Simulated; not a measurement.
# K₂TeCl₆: settings compared

The input file (plane waves):

```yaml
crystal:
  lattice:
    - [0.0, 7.248525, 0.0]
    - [7.248525, 0.0, 0.0]
    - [3.624262, 3.624262, -5.125526]
  atoms:
    - { symbol: Te, position: [0.0, 0.0, 0.0] }
    - { symbol: K, position: [0.25, 0.75, 0.5] }
    - { symbol: K, position: [0.75, 0.25, 0.5] }
    - { symbol: Cl, position: [0.25, 0.25, 0.5] }
    - { symbol: Cl, position: [0.75, 0.75, 0.5] }
    - { symbol: Cl, position: [0.251, 0.251, 0.0] }
    - { symbol: Cl, position: [0.251, 0.749, 0.0] }
    - { symbol: Cl, position: [0.749, 0.749, 0.0] }
    - { symbol: Cl, position: [0.749, 0.251, 0.0] }
  symmetry: { tolerance: 0.0003 }
kpoints:
  mp_grid: { grid: [4, 4, 4], shift: [0, 0, 0] }
magnetization:
  spin_polarized: false
scf:
  occupations: { method: fermi_dirac }
hamiltonian:
  pseudopotentials: { kind: paw }
  xc: pbe
basis:
  ecutwfc: 420
output:
  forces: true
  stress: true
  eigenvalues: true
```

Launch command:

```bash
dft run input.yaml --threads 1 --pin off --max-ram 2560MiB --backend cpu --events-out ev --progress --plain --runs-dir out
```

Origin of the cell: a database entry, scaled a little.

The smearing width isn't typed, so it takes its default of 0.1 eV.

Output of this run (shortened):

```
SCF iter   1: F=—  HF=-16543.745293 eV  Δρ=4.58e-4  dr2=3.36e-4  defer=14
SCF iter   2: F=—  HF=-16543.743773 eV  Δρ=2.63e-4  dr2=1.37e-4  defer=15
SCF iter   3: F=—  HF=-16543.743805 eV  Δρ=1.59e-4  dr2=2.99e-5  defer=7
SCF iter   4: F=—  HF=-16543.743736 eV  Δρ=2.86e-5  dr2=1.53e-6  defer=7
SCF iter   5: F=—  HF=-16543.743738 eV  Δρ=1.44e-5  dr2=1.06e-6  defer=7
SCF iter   6: F=—  HF=-16543.743738 eV  Δρ=5.17e-6  dr2=1.14e-7  defer=7
SCF iter   7: F=-16543.743738 eV  HF=-16543.743738 eV  Δρ=6.40e-7  dr2=1.66e-9
SCF 1 converged in 7 iterations: F = -16543.743738 eV  dr2 = 1.66e-9
SCF converged after 7 iterations
Free energy (F): -16543.743738 eV
Harris-Foulkes:  -16543.743738 eV  (|F-HF|=3.06e-10)
Internal energy: -16543.743734 eV  (E = F + TS)
E sigma→0 (E₀):  -16543.743736 eV
Entropy (-TS):   -0.000004 eV (-0.000 meV/atom)
Fermi energy:    3.722246 eV
--- Per-component energies (eV) ---
  E_band       = -719.001595
  E_kinetic    = 1651.249869
  E_local      = -4723.696458  (includes V_loc(G=0)·N_el)
  E_nonlocal   = -115.378103
  E_hartree    = 2024.170918
  E_xc         = -1036.964059
  E_vxc        = -1165.024243  (∫ρ·V_xc dr)
  E_paw        = -10178.866097  (= ΣΔE_a)
  E_vpaw       = -414.494448  (= ΣTr[D̂ρ^β])
  E_aug_tail   = 0.000354  (compensation charges beyond the density's cutoff)
  E_ewald      = -4164.260158
  E_smearing   = -0.000004  (= −TS)
  Σ components = -16543.743738   (vs F -16543.743738, Δ=0.00e0)
--- Forces (eV/Å), atoms counted from 1 ---
  atom   1  Te    -0.000000    -0.000000     0.000000
  atom   2  K      0.000000    -0.000000     0.000000
  atom   3  K      0.000000     0.000000    -0.000000
  atom   4  Cl    -0.000000    -0.000000    -0.093997
  atom   5  Cl     0.000000     0.000000     0.093997
  atom   6  Cl    -0.116811    -0.116811     0.000000
  atom   7  Cl     0.116811    -0.116811     0.000000
  atom   8  Cl     0.116811     0.116811    -0.000000
  atom   9  Cl    -0.116811     0.116811    -0.000000
  max |Σ_I F_I| component: 1.39e-17 eV/Å
--- Stress (GPa, compression-positive) ---
        0.130802       0.000000       0.000000
        0.000000       0.130802       0.000000
        0.000000       0.000000       0.315686
  P = ⅓ Tr σ = 0.1924 GPa (1.924 kbar)
```

The same input was run again with these changes:

1. `kpoints.mp_grid.shift` [0, 0, 0] → [0.5, 0.5, 0.5]; `scf.lower_state_search` default → "off"
2. `crystal.symmetry` { tolerance: 0.0003 } → { detect: false }
3. `scf.occupations.method` fermi_dirac → cold; `scf.occupations.width` default → 0.001
4. `scf.n_extra_bands` default → 0; `scf.occupations` { method: fermi_dirac } → { method: fermi_dirac, width: 0.3 }; `scf.max_iter` default → 50

```
 run            end  SCF iterations  P (GPa)  max force component (eV/Å)  moment (μB)  ΔE(σ→0) (meV/atom)
base      converged               7     0.19                       0.117            –                   0
   1      converged               6     0.19                       0.117            –               -0.02
   2      converged               7     0.19                       0.117            –                0.00
   3      converged               7     0.19                       0.117            –                0.00
   4  input refused               0        –                           –            –                   –
```

Energies are compared only where functional, datasets, charge and starting cell are the same.

Caveats of the base run: no spin-orbit coupling, though heavy elements are present.

Run 1: the k mesh keeps only part of the crystal's symmetry.

The base run ran for 3.7 s on 1 thread of AMD EPYC 9R45 96-Core Processor (Zen 5), on a shared host, peak memory 0.58 GiB, from the program's own first density.
